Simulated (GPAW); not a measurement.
GaGeTe:

```
Te Ge Ga
1.0
     2.03608    1.17553   12.00491
    -2.03608    1.17553   12.00491
     0.00000   -2.35107   12.00491
Te Ge Ga
2 2 2
Cartesian
  0.0000 0.0000 31.9222
  0.0000 0.0000 4.0925
  0.0000 0.0000 24.4095
  0.0000 0.0000 11.6053
  0.0000 0.0000 26.8456
  0.0000 0.0000 9.1691
```

The cell is a database's computed one.

Base run:

| Property | Result |
| --- | --- |
| Program | GPAW 26.7.0 |
| Functional | LDA |
| Potentials or basis | the program's PAW data sets (release 1.2.1) made for this functional |
| Cutoff | 600 eV |
| Basis | pw |
| k mesh | 5 × 5 × 5 |
| Occupations | fermi-dirac, width 0.05 eV |
| Spin | no spin polarisation |

Its results: pressure -1.9 GPa; largest force 0.135 eV/Å.

Problem. The run is repeated on the same cell with these changes: functional from LDA to r2SCAN; potentials or basis from the program's PAW data sets (release 1.2.1) made for this functional to GPAW PAW data sets (gpaw-data 1.2.1). What comes out?

Solution. Pressure -0.1 GPa; largest force 0.036 eV/Å.

Caveats: the PAW data sets were made with another functional, which shifts forces and pressure a little (some runs).

Not every run made on this cell is shown here.

Wall time of the runs with 6 atoms in the input: LDA band structure, 5.2 min; r2SCAN band structure, 19 min. They ran on 4 MPI ranks of Arm Neoverse V2. Each time covers all that its run computed. The hosts were shared, so the times are rough.
